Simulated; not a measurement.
# Ti3AlC2: the cost of one run

Computed with an electronic-structure code (DFT r²SCAN, scalar-relativistic, plane waves, PAW (the target; the first runs use scalar-relativistic PBE), unless a step's input says otherwise).

The COD entry's cell or inner coordinates are ideal or old and differ from later refinements, so a difference from it is no clean test against experiment.

### 1 The structure to begin with

Symmetry: P6_3/mmc, No. 194, hexagonal system. The conventional cell has a = 3.072 Å, b = 3.072 Å, c = 18.730 Å, α = 90.00°, β = 90.00°, γ = 120.00°. Ti (site symmetry -3m) is surrounded by 6 C at 2.21 Å. Ti (site symmetry 3m) has 3 C at 2.09 Å as nearest neighbours. Al (site symmetry -6m2) is surrounded by 6 Ti at 2.88 Å and 6 Al at 3.07 Å. C (site symmetry 3m) is surrounded by 6 Ti at 2.09 to 2.21 Å.

Coordinates:

```
CELL_PARAMETERS angstrom
3.07200 0.00000 0.00000
-1.53600 2.66043 0.00000
0.00000 0.00000 18.73000
ATOMIC_POSITIONS crystal
Ti 0.00000 0.00000 0.00000
Ti 0.00000 0.00000 0.50000
Ti 0.33333 0.66667 0.12900
Ti 0.66667 0.33333 0.62900
Ti 0.33333 0.66667 0.37100
Ti 0.66667 0.33333 0.87100
Al 0.00000 0.00000 0.25000
Al 0.00000 0.00000 0.75000
C 0.33333 0.66667 0.57010
C 0.66667 0.33333 0.07010
C 0.33333 0.66667 0.92990
C 0.66667 0.33333 0.42990
```

### 2 Relaxing cell and atoms (PBE, 8×8×1 mesh)

Input file input.yaml:

```yaml
crystal:
  lattice:
    - [3.072, 0.0, 0.0]
    - [-1.536, 2.6604300404, 0.0]
    - [0.0, 0.0, 18.73]
  atoms:
    - { symbol: Ti, position: [0.0, 0.0, 0.0] }
    - { symbol: Ti, position: [0.0, 0.0, 0.5] }
    - { symbol: Ti, position: [0.3333333333, 0.6666666667, 0.129] }
    - { symbol: Ti, position: [0.6666666667, 0.3333333333, 0.629] }
    - { symbol: Ti, position: [0.3333333333, 0.6666666667, 0.371] }
    - { symbol: Ti, position: [0.6666666667, 0.3333333333, 0.871] }
    - { symbol: Al, position: [0.0, 0.0, 0.25] }
    - { symbol: Al, position: [0.0, 0.0, 0.75] }
    - { symbol: C, position: [0.3333333333, 0.6666666667, 0.5701] }
    - { symbol: C, position: [0.6666666667, 0.3333333333, 0.0701] }
    - { symbol: C, position: [0.3333333333, 0.6666666667, 0.9299] }
    - { symbol: C, position: [0.6666666667, 0.3333333333, 0.4299] }
basis:
  ecutwfc: 420
  ecutrho_ratio: 4
kpoints:
  mp_grid: { grid: [8, 8, 1] }
hamiltonian:
  xc: pbe
scf:
  occupations: { method: gaussian, width: 0.05 }
output:
  forces: true
  stress: true
  eigenvalues: true
relax:
  f_tol: 0.03
  max_steps: 60
  cell: { stress_tol: 0.3 }
```

Run with:

```sh
$ dft run input.yaml --threads 4 --pin off --max-ram 10240MiB --backend cpu --events-out ev --progress --plain --runs-dir out
```

Q: Estimate wall time and peak memory on 4 threads of Arm Neoverse V2, shared host.

About 7.8 s, with a peak of 0.61 GiB.
